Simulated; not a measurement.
# ScF3 (Pm-3m): equation of state

How stiff is ScF3 in PBE, and what volume does it want? The cell is scaled to several volumes.

Everything below comes from runs of the program. Logs are shortened: lines on timing, memory, paths and dates and some standing lists are left out, and cuts for length are marked.

## 1. The structure

The structure is cubic, space group Pm-3m (No. 221). Conventional cell: a = 4.012 Å, b = 4.012 Å, c = 4.012 Å, α = 90.00°, β = 90.00°, γ = 90.00°. Sc (site symmetry m-3m) is surrounded by 6 F at 2.01 Å. Around F (site symmetry 4/mmm) lie 2 Sc at 2.01 Å.

## 2. Single point, PBE, 15.18 Å³/atom (volume scaled by 0.94)

Input file input.yaml:

```yaml
crystal:
  lattice:
    - [3.9305402819, 0.0, 0.0]
    - [0.0, 3.9305402819, 0.0]
    - [0.0, 0.0, 3.9305402819]
  atoms:
    - { symbol: Sc, position: [0.0, 0.0, 0.0] }
    - { symbol: F, position: [0.0, 0.0, 0.5] }
    - { symbol: F, position: [0.0, 0.5, 0.0] }
    - { symbol: F, position: [0.5, 0.0, 0.0] }
hamiltonian:
  xc: pbe
  pseudopotentials: { kind: paw }
kpoints:
  mp_grid: { grid: [7, 7, 7] }
scf:
  occupations: { method: fermi_dirac, width: 0.05 }
output:
  forces: true
  stress: true
  eigenvalues: true
```

Potentials or basis: built-in PAW.

The run is started by

```sh
$ dft run input.yaml --threads 2 --pin off --max-ram 5120MiB --backend cpu --events-out ev --progress --plain --runs-dir out
```

The log of the run:

```text
Warning: RAYON_NUM_THREADS=2 ignored (pool sized by the plan → 2); use --threads N
Engine: dft, x86_64-unknown-linux-gnu
Pseudopotentials: kind: paw
Pseudopotential: Sc, paw, valence charge 11, recommended cutoff 420 eV (normal), Sc.paw
Pseudopotential: F, paw, valence charge 7, recommended cutoff 420 eV (normal), F.paw
Functional definition: PBE
  parameter kappa = 0.804
  parameter beta = 0.06672455060314922
  exchange = pbe_x(kappa = kappa, mu = beta*pi^2/3)
  correlation = pbe_c(beta = beta)
Crystal: 4 atoms, lattice volume = 60.723 Å³
Basis set: ecut = 420 eV, 1213 PW (Γ), exchange–correlation on 54×54×54 points (8 copies of the dense FFT grid, shifted against one another)
Bands: 20, of which v1, the nominal top of the filled ones, is band 16 counted from 1 (15 counted from 0)
Symmetry: 48 space group operations
Space group: Pm-3m (ITA 221), of the structure as read, at distance tolerance 3.9e-5 Å
k-points: 20 of 343
Non-local potential: Sc, projectors of the file, l = 0: 3, l = 1: 2, l = 2: 3, l = 3: 1
Non-local potential: F, projectors of the file, l = 0: 2, l = 1: 2, l = 2: 1
PAW form: soft (Blöchl's): semilocal exchange-correlation on the pseudo side does not see the compensation charge
PAW one-centre angular grid: Sc, 590 points (default); XC on 64 Gauss nodes
PAW one-centre angular grid: F, 110 points (default); XC on 64 Gauss nodes
Initial density: superposition of atomic densities (neutral atoms: chi_scale 0, normalization atom), corrected by the library's trained network
Initial wavefunctions: pseudopotential atomic-orbital guess
Functional: x = pbe(κ = 0.804, μ = 0.2195149727645171), c = pbe(β = 0.06672455060314922)
SCF iter   1: F=—  HF=-4568.262074 eV  |F-HF|=—  |Δ(HF+E_count)|=         —  Δρ=7.46e-4  dr2=2.28e-4  ethr=1.77e-3  ⟨swp⟩=5.3  Hψ=1753  notcnv=0
preconditioner: auto → Resta (q_TF=auto, 2.452 Å⁻¹)  ε∞=3.2  [insulator: Δε(μ)=6.678 eV  Ē_g=17.717 eV  σ=0.050 eV  W_gap=1.00  n_scr=18 (ndim 8)  ℏωp=26.1 eV  f_vac=0.279  D(μ)=0.00/eV (n_scr^D=0)  ε∞_Penn≈3.2]
SCF iter   2: F=—  HF=-4568.262602 eV  |F-HF|=—  |Δ(HF+E_count)|=   5.29e-4  Δρ=4.30e-4  dr2=7.39e-5  ethr=7.11e-7  ⟨swp⟩=2.6  Hψ=883  notcnv=0
SCF iter   3: F=—  HF=-4568.261614 eV  |F-HF|=—  |Δ(HF+E_count)|=   9.88e-4  Δρ=1.60e-4  dr2=1.26e-5  ethr=2.31e-7  ⟨swp⟩=2.0  Hψ=702  notcnv=0
SCF iter   4: F=—  HF=-4568.261613 eV  |F-HF|=—  |Δ(HF+E_count)|=   1.20e-6  Δρ=6.24e-5  dr2=1.82e-6  ethr=3.93e-8  ⟨swp⟩=2.0  Hψ=615  notcnv=0
SCF iter   5: F=—  HF=-4568.261613 eV  |F-HF|=—  |Δ(HF+E_count)|=   1.84e-7  Δρ=2.04e-5  dr2=2.21e-7  ethr=5.69e-9  ⟨swp⟩=2.0  Hψ=585  notcnv=0
SCF iter   6: F=-4568.261613 eV  HF=-4568.261613 eV  |F-HF|=2.61e-8  |Δ(HF+E_count)|=   1.13e-7  Δρ=6.15e-6  dr2=2.03e-8  ethr=3.13e-10  ⟨swp⟩=4.5  Hψ=1331  notcnv=0
SCF 1 converged in 6 iterations: F = -4568.261613 eV  dr2 = 2.03e-8
SCF converged after 6 iterations
Free energy (F): -4568.261613 eV
Harris-Foulkes:  -4568.261613 eV  (|F-HF|=2.61e-8)
Internal energy: -4568.261613 eV  (E = F + TS)
E sigma→0 (E₀):  -4568.261613 eV
Fermi energy:    3.631495 eV
--- Per-component energies (eV) ---
  E_band       = -371.944758
  E_kinetic    = 886.877209
  E_local      = -3320.469400  (includes V_loc(G=0)·N_el)
  E_nonlocal   = 297.859340
  E_hartree    = 1257.624632
  E_xc         = -346.180082
  E_vxc        = -439.174418  (∫ρ·V_xc dr)
  E_paw        = -1556.218422  (= ΣΔE_a)
  E_vpaw       = -312.292713  (= ΣTr[D̂ρ^β])
  E_aug_tail   = 0.006208  (compensation charges beyond the density's cutoff)
  E_ewald      = -1787.761098
  E_smearing   = -0.000000  (= −TS)
  E_closure    = -0.000000  (closes the sum)
  Σ components = -4568.261613   (vs F -4568.261613, Δ=0.00e0)
--- Forces (eV/Å), atoms counted from 1 ---
  atom   1  Sc    -0.00000000    -0.00000000     0.00000000
  atom   2  F      0.00000000     0.00000000    -0.00000000
  atom   3  F      0.00000000    -0.00000000     0.00000000
  atom   4  F      0.00000000    -0.00000000     0.00000000
  max |Σ_I F_I| component: 3.02e-29 eV/Å
--- Stress (GPa, compression-positive) ---
       11.090918       0.000000       0.000000
        0.000000      11.090918       0.000000
        0.000000       0.000000      11.090918
  P = ⅓ Tr σ = 11.0909 GPa (110.909 kbar)
--- Band table (eV; the first three rows and the last of 20) ---
  k-point 0: bands = ["-45.2177", "-23.9449", "-23.9449", "-23.9449", "-19.8902", "-19.6260", "-19.6260", "-1.4284", "-1.4284", "-1.4284", "-0.3572", "-0.3572", "-0.3572", "-0.2510", "-0.2510", "-0.2510", "6.9439", "6.9439", "6.9439", "8.3669"]
  k-point 1: bands = ["-45.2164", "-24.0761", "-23.9438", "-23.9438", "-19.8362", "-19.6248", "-19.4504", "-1.6381", "-1.4053", "-1.4053", "-0.5131", "-0.4386", "-0.4386", "-0.3829", "-0.2731", "-0.2731", "6.9524", "7.1305", "7.1305", "8.6404"]
  k-point 2: bands = ["-45.2136", "-24.3355", "-23.9413", "-23.9413", "-19.8046", "-19.6221", "-18.9925", "-2.2520", "-1.3340", "-1.3340", "-0.8712", "-0.6737", "-0.6737", "-0.4404", "-0.2805", "-0.2805", "6.9714", "7.5479", "7.5479", "8.8650"]
  k-point 19: bands = ["-45.1988", "-24.5039", "-24.5029", "-24.5029", "-18.6235", "-18.6103", "-18.6103", "-2.7867", "-2.7867", "-2.7403", "-2.1178", "-2.0970", "-2.0970", "0.2247", "0.2247", "0.2429", "8.6302", "8.6418", "8.6418", "11.7109"]
```

It took 0.79 s on 2 threads of Intel Xeon at 2.70GHz, shared host; peak memory 0.34 GiB.

Results:

```
Free energy            : -4568.2616 eV
Pressure               : 11.1 GPa
Band gap on the k mesh : 6.70 eV, indirect (least direct gap 7.19 eV)
```

Caveat: odd divisions of the mesh miss points on the zone boundary, where band edges often lie, so the gap on the mesh can be too wide; the pressure holds a Pulay correction of +0.6 GPa for the finite cutoff.

## 3. Single point, PBE, 15.50 Å³/atom (volume scaled by 0.96)

Edit input.yaml of step 2 so:

```diff
@@ -2,5 +2,5 @@
   lattice:
-    - [3.9305402819, 0.0, 0.0]
-    - [0.0, 3.9305402819, 0.0]
-    - [0.0, 0.0, 3.9305402819]
+    - [3.9582210551, 0.0, 0.0]
+    - [0.0, 3.9582210551, 0.0]
+    - [0.0, 0.0, 3.9582210551]
   atoms:
```

Potentials or basis: built-in PAW.

The run is started by

```sh
$ dft run input.yaml --threads 2 --pin off --max-ram 5120MiB --backend cpu --events-out ev --progress --plain --runs-dir out
```

Run time: 0.98 s. Hardware: 2 threads of Intel Xeon at 2.70GHz, shared host; peak memory 0.34 GiB.

The run converged. Its results:

| Item | Value |
| --- | --- |
| Free energy | -4568.3402 eV |
| Pressure | 8.3 GPa |
| Band gap on the k mesh | 6.59 eV, indirect (least direct gap 7.09 eV) |

Caveat: odd divisions of the mesh miss points on the zone boundary, where band edges often lie, so the gap on the mesh can be too wide; the pressure holds a Pulay correction of +0.5 GPa for the finite cutoff.

## 4. Single point, PBE, 15.83 Å³/atom (volume scaled by 0.98)

Edit input.yaml of step 3 so:

```diff
@@ -2,5 +2,5 @@
   lattice:
-    - [3.9582210551, 0.0, 0.0]
-    - [0.0, 3.9582210551, 0.0]
-    - [0.0, 0.0, 3.9582210551]
+    - [3.985519994, 0.0, 0.0]
+    - [0.0, 3.985519994, 0.0]
+    - [0.0, 0.0, 3.985519994]
   atoms:
@@ -21 +21,5 @@
   eigenvalues: true
+  write_density: true
+  write_potential: true
+  elf: true
+  volumetric_format: npy
```

Potentials or basis: built-in PAW.

The run is started by

```sh
$ dft run input.yaml --threads 2 --pin off --max-ram 5120MiB --backend cpu --events-out ev --progress --plain --runs-dir out
```

The log of the run:

```text
Warning: RAYON_NUM_THREADS=2 ignored (pool sized by the plan → 2); use --threads N
Engine: dft, x86_64-unknown-linux-gnu
Pseudopotentials: kind: paw
Pseudopotential: Sc, paw, valence charge 11, recommended cutoff 420 eV (normal), Sc.paw
Pseudopotential: F, paw, valence charge 7, recommended cutoff 420 eV (normal), F.paw
Functional definition: PBE
  parameter kappa = 0.804
  parameter beta = 0.06672455060314922
  exchange = pbe_x(kappa = kappa, mu = beta*pi^2/3)
  correlation = pbe_c(beta = beta)
Crystal: 4 atoms, lattice volume = 63.307 Å³
Basis set: ecut = 420 eV, 1237 PW (Γ), exchange–correlation on 54×54×54 points (8 copies of the dense FFT grid, shifted against one another)
Bands: 20, of which v1, the nominal top of the filled ones, is band 16 counted from 1 (15 counted from 0)
Symmetry: 48 space group operations
[... 38 lines left out ...]
  E_closure    = -0.000000  (closes the sum)
  Σ components = -4568.397259   (vs F -4568.397259, Δ=0.00e0)
--- Forces (eV/Å), atoms counted from 1 ---
  atom   1  Sc    -0.00000000     0.00000000    -0.00000000
  atom   2  F      0.00000000     0.00000000     0.00000000
  atom   3  F      0.00000000     0.00000000     0.00000000
  atom   4  F     -0.00000000    -0.00000000    -0.00000000
  max |Σ_I F_I| component: 1.90e-29 eV/Å
--- Stress (GPa, compression-positive) ---
        5.881259       0.000000      -0.000000
       -0.000000       5.881259       0.000000
       -0.000000       0.000000       5.881259
  P = ⅓ Tr σ = 5.8813 GPa (58.813 kbar)
--- Band table (eV; the first three rows and the last of 20) ---
  k-point 0: bands = ["-45.8441", "-24.5282", "-24.5282", "-24.5282", "-20.1501", "-19.8877", "-19.8877", "-1.7695", "-1.7695", "-1.7695", "-0.6548", "-0.6548", "-0.6548", "-0.5895", "-0.5895", "-0.5895", "6.3886", "6.3886", "6.3886", "7.9168"]
  k-point 1: bands = ["-45.8431", "-24.6305", "-24.5273", "-24.5273", "-20.1010", "-19.8867", "-19.7489", "-1.9775", "-1.7463", "-1.7463", "-0.8199", "-0.7366", "-0.7366", "-0.6789", "-0.6059", "-0.6059", "6.3961", "6.5601", "6.5601", "8.1132"]
  k-point 2: bands = ["-45.8409", "-24.8384", "-24.5253", "-24.5253", "-20.0672", "-19.8843", "-19.3751", "-2.5537", "-1.6756", "-1.6756", "-1.1423", "-0.9640", "-0.9640", "-0.7309", "-0.6072", "-0.6072", "6.4131", "6.9436", "6.9436", "8.1248"]
  k-point 19: bands = ["-45.8294", "-24.9774", "-24.9766", "-24.9766", "-19.0674", "-19.0542", "-19.0542", "-3.0542", "-3.0199", "-3.0199", "-2.3086", "-2.2885", "-2.2885", "-0.1111", "-0.1111", "-0.0938", "7.9397", "7.9497", "7.9497", "10.8276"]
```

rho_z.tsv:

```text
# z_ang	rho[e/angstrom^3]
# format = dft-planar-average/11
# lattice	3.985519994	0.000000000	0.000000000
# lattice	0.000000000	3.985519994	0.000000000
# lattice	0.000000000	0.000000000	3.985519994
# sites	4
# site	21	0.000000000	0.000000000	0.000000000
# site	9	0.000000000	0.000000000	1.992759997
# site	9	0.000000000	1.992759997	0.000000000
# site	9	1.992759997	0.000000000	0.000000000
0.000000	1.691499e0
0.147612	1.545098e0
0.295224	1.173369e0
0.442836	7.468288e-1
0.590447	4.182805e-1
0.738059	2.224026e-1
[... 19 lines left out ...]
3.690296	1.173369e0
3.837908	1.545098e0
```

Wall time 1.1 s (2 threads of Intel Xeon at 2.70GHz, shared host); peak memory 0.35 GiB.

Results:

| Property | Result |
| --- | --- |
| Free energy | -4568.3973 eV |
| Pressure | 5.9 GPa |
| Band gap on the k mesh | 6.48 eV, indirect (least direct gap 6.98 eV) |

Caveat: odd divisions of the mesh miss points on the zone boundary, where band edges often lie, so the gap on the mesh can be too wide; the pressure holds a Pulay correction of +0.5 GPa for the finite cutoff.

## 5. Single point, PBE, 16.15 Å³/atom

Edit input.yaml of step 4 so:

```diff
@@ -2,5 +2,5 @@
   lattice:
-    - [3.985519994, 0.0, 0.0]
-    - [0.0, 3.985519994, 0.0]
-    - [0.0, 0.0, 3.985519994]
+    - [4.01245, 0.0, 0.0]
+    - [0.0, 4.01245, 0.0]
+    - [0.0, 0.0, 4.01245]
   atoms:
```

The run is started by

```sh
$ dft run input.yaml --threads 2 --pin off --max-ram 5120MiB --backend cpu --events-out ev --progress --plain --runs-dir out
```

Wall time 1 s (2 threads of Intel Xeon at 2.70GHz, shared host); peak memory 0.35 GiB.

Results (log left out):

| Quantity | Value |
| --- | --- |
| Free energy | -4568.4357 eV |
| Pressure | 3.7 GPa |
| Band gap on the k mesh | 6.37 eV, indirect (least direct gap 6.87 eV) |

Caveat: odd divisions of the mesh miss points on the zone boundary, where band edges often lie, so the gap on the mesh can be too wide; the pressure holds a Pulay correction of +0.5 GPa for the finite cutoff.

## 6. Single point, PBE, 16.47 Å³/atom (volume scaled by 1.02)

Edit input.yaml of step 5 so:

```diff
@@ -2,5 +2,5 @@
   lattice:
-    - [4.01245, 0.0, 0.0]
-    - [0.0, 4.01245, 0.0]
-    - [0.0, 0.0, 4.01245]
+    - [4.039023291, 0.0, 0.0]
+    - [0.0, 4.039023291, 0.0]
+    - [0.0, 0.0, 4.039023291]
   atoms:
```

Potentials or basis: built-in PAW.

The run is started by

```sh
$ dft run input.yaml --threads 2 --pin off --max-ram 5120MiB --backend cpu --events-out ev --progress --plain --runs-dir out
```

It took 1.1 s on 2 threads of Intel Xeon at 2.70GHz, shared host; peak memory 0.35 GiB.

Results (log left out):

```yaml
Free_energy: -4568.4571 eV
Pressure: 1.7 GPa
Band_gap_on_the_k_mesh: 6.27 eV, indirect (least direct gap 6.76 eV)
```

Caveat: odd divisions of the mesh miss points on the zone boundary, where band edges often lie, so the gap on the mesh can be too wide; the pressure holds a Pulay correction of +0.5 GPa for the finite cutoff.

## 7. Single point, PBE, 16.80 Å³/atom (volume scaled by 1.04)

Edit input.yaml of step 6 so:

```diff
@@ -2,5 +2,5 @@
   lattice:
-    - [4.039023291, 0.0, 0.0]
-    - [0.0, 4.039023291, 0.0]
-    - [0.0, 0.0, 4.039023291]
+    - [4.0652514499, 0.0, 0.0]
+    - [0.0, 4.0652514499, 0.0]
+    - [0.0, 0.0, 4.0652514499]
   atoms:
@@ -21,5 +21 @@
   eigenvalues: true
-  write_density: true
-  write_potential: true
-  elf: true
-  volumetric_format: npy
```

The run is started by

```sh
$ dft run input.yaml --threads 2 --pin off --max-ram 5120MiB --backend cpu --events-out ev --progress --plain --runs-dir out
```

Run time: 0.89 s. Hardware: 2 threads of Intel Xeon at 2.70GHz, shared host; peak memory 0.35 GiB.

The run converged. Its results:

```yaml
Free_energy: -4568.4632 eV
Pressure: -0.1 GPa
Band_gap_on_the_k_mesh: 6.16 eV, indirect (least direct gap 6.65 eV)
```

Caveat: odd divisions of the mesh miss points on the zone boundary, where band edges often lie, so the gap on the mesh can be too wide; the pressure holds a Pulay correction of +0.5 GPa for the finite cutoff.

## 8. Single point, PBE, 17.12 Å³/atom (volume scaled by 1.06)

Edit input.yaml of step 7 so:

```diff
@@ -2,5 +2,5 @@
   lattice:
-    - [4.0652514499, 0.0, 0.0]
-    - [0.0, 4.0652514499, 0.0]
-    - [0.0, 0.0, 4.0652514499]
+    - [4.0911454693, 0.0, 0.0]
+    - [0.0, 4.0911454693, 0.0]
+    - [0.0, 0.0, 4.0911454693]
   atoms:
@@ -21 +21,5 @@
   eigenvalues: true
+  write_density: true
+  write_potential: true
+  elf: true
+  volumetric_format: npy
```

The run is started by

```sh
$ dft run input.yaml --threads 2 --pin off --max-ram 5120MiB --backend cpu --events-out ev --progress --plain --runs-dir out
```

Wall time 1.2 s (2 threads of Intel Xeon at 2.70GHz, shared host); peak memory 0.36 GiB.

Results (log left out):

```
Free energy            : -4568.4551 eV
Pressure               : -1.8 GPa
Band gap on the k mesh : 6.06 eV, indirect (least direct gap 6.54 eV)
```

Caveat: odd divisions of the mesh miss points on the zone boundary, where band edges often lie, so the gap on the mesh can be too wide; the pressure holds a Pulay correction of +0.5 GPa for the finite cutoff.

## 9. Equation of state, PBE

Potentials or basis: built-in PAW.

No new run: the results of the series are fitted here.

What came out:

| Property | Result |
| --- | --- |
| Equilibrium volume | 16.77 Å³/atom |
| Bulk modulus | 90 GPa |
| Pressure derivative of the bulk modulus | 4.3 (rough: it moves with the points fitted) |

Energy against volume, from the lowest point:
| volume (Å³/atom) | energy (meV/atom) |
| --- | --- |
| 15.181 | 50.41 |
| 15.504 | 30.77 |
| 15.827 | 16.50 |
| 16.150 | 6.89 |
| 16.473 | 1.54 |
| 16.796 | 0.00 |
| 17.119 | 2.04 |

PBE usually gives volumes a little too large and moduli too small. Zero-point motion and thermal expansion aren't in these numbers.
